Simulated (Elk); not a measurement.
Runs of Elk 11.2.3 (patched build) on Cu. The structure is cubic, space group Fm-3m (No. 225). Conventional cell: a = 3.615 Å, b = 3.615 Å, c = 3.615 Å, α = 90.00°, β = 90.00°, γ = 90.00°. Around Cu (site symmetry m-3m) lie 12 Cu at 2.56 Å. 

```csv
task,level,potentials or basis,k mesh,tasks,muffin-tin radii,gmaxvr,lmaxapw,nxlo,rgkmax,gap on the mesh (eV),V0 of scaled cells (Å³/atom),B0 (GPa)
single point,PBE,APW+lo converged,13 × 13 × 13,"[0, 33, 43, 53]",Cu 2.26 bohr,20,10,2,10,none,-,-
equation of state,PBE,APW+lo converged,13 × 13 × 13,-,Cu 2.26 bohr,20,10,2,10,-,11.94,142
single point,PBE,APW+lo with extra local orbitals,13 × 13 × 13,"[0, 33, 43, 53]",Cu 2.26 bohr,16,10,2,8,none,-,-
single point,PBEsol,APW+lo converged,13 × 13 × 13,"[0, 33, 43, 53]",Cu 2.26 bohr,20,10,2,10,none,-,-
equation of state,PBEsol,APW+lo converged,13 × 13 × 13,-,Cu 2.26 bohr,20,10,2,10,-,11.30,(a)
```

Alike in all rows: no spin polarisation; cell as given; smearing fermi-dirac 0.05 eV.

Question: Estimate the missing entries.

Answer: (a) 169.

A k mesh can miss the band edges.

A gap of «none» marks a metal or a gap under the smearing width.

Not every run made on this cell is shown here.

Wall time of the runs: PBE single point (3 runs), 15 to 84 s each; PBEsol single point (2 runs), 13 to 74 s each. They ran on 4 threads of various AMD EPYC, Arm Neoverse and Intel Xeon processors. Launch command: `OMP_NUM_THREADS=4 elk`. Each time covers all that its run computed. The hosts were shared with other jobs.
